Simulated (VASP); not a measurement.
Set up this calculation in VASP 6.6.1, as the native input.

| Property | Result |
| --- | --- |
| Task | relaxation of cell and atoms |
| Functional | PBE |
| Potentials or basis | VASP PAW PBE potentials, release 54 (Sn, S) |
| Cutoff | 580 eV |
| k mesh | 8 × 8 × 5 |
| Occupations | fermi-dirac, width 0.05 eV |
| Spin | no spin polarisation |
| Further INCAR settings | ALGO = Normal; EDIFF = 1e-07; IBRION = 2; EDIFFG = -0.005; NSW = 60; ISIF = 3 |

The structure of SnS2 (Berndtite-2T) lies in POSCAR:

```
SnS2
1.0
    3.6390000000      0.0000000000      0.0000000000
   -1.8195000000      3.1514664444      0.0000000000
    0.0000000000      0.0000000000      5.8680000000
Sn S
1 2
Direct
    0.0000000000      0.0000000000      0.0000000000
    0.6666666667      0.3333333333      0.7500000000
    0.3333333333      0.6666666667      0.2500000000
```

One way to write it, as run:

INCAR

```
SYSTEM = SnS2
PREC     = Accurate       ! precision mode
ENCUT    = 580            ! plane-wave cutoff, eV
EDIFF    = 1E-7           ! SCF threshold, eV
ISMEAR   = -1             ! smearing method
SIGMA    = 0.05           ! smearing width, eV
LREAL    = .False.        ! projectors in reciprocal space
LASPH    = .True.         ! aspherical terms in the spheres
NELM     = 100            ! most SCF steps
ALGO     = Normal         ! electronic algorithm
ISIF     = 3              ! what is computed and relaxed
LWAVE    = .False.        ! write WAVECAR
LCHARG   = .False.        ! write CHGCAR
GGA      = PE             ! functional
IBRION   = 2              ! ionic algorithm
NSW      = 60             ! ionic steps
EDIFFG   = -0.005         ! ionic threshold
```

KPOINTS

```
Automatic mesh
0
Gamma
  8 8 5
  0 0 0
```

Potentials or basis: VASP PAW PBE potentials, release 54 (Sn, S).

The run is started by

```bash
$ cat potpaw_PBE.54/Sn/POTCAR potpaw_PBE.54/S/POTCAR > POTCAR
$ mpirun -np 1 vasp_std > vasp.out
```

Results of the run:

```
Relaxed volume                         : 27.06 Å³/atom
Relaxed cell                           : a = 3.698 Å, b = 3.698 Å, c = 6.855 Å, α = 90.00°, β = 90.00°, γ = 120.00°
Space group after relaxing (to 0.05 Å) : P-3m1 (No. 164)
Energy gained by relaxing              : 26.7 meV/atom
Ionic steps                            : 38
Pressure after relaxing                : 0.0 GPa
Largest force after relaxing           : 0.003 eV/Å
Band gap on the k mesh                 : 1.54 eV, indirect (least direct gap 1.82 eV)
```

Caveat: the volume moved by over 15 % at a fixed basis, so the end points are rough; spin-orbit coupling is left out, which moves the levels of the heavy elements; an odd mesh through Γ misses points on the zone boundary, where band edges often lie; this functional lacks dispersion, which binds the layers, so the pressure and a relaxed spacing across them are unreliable, and here the layers came unbound; the volume moved by +21 % from the deposited cell, more than functionals usually miss.

It took 11 min on 1 thread of Intel(R) Xeon(R) Platinum 8375C CPU @ 2.90GHz (Ice Lake) (shared host), peak memory 0.22 GiB.
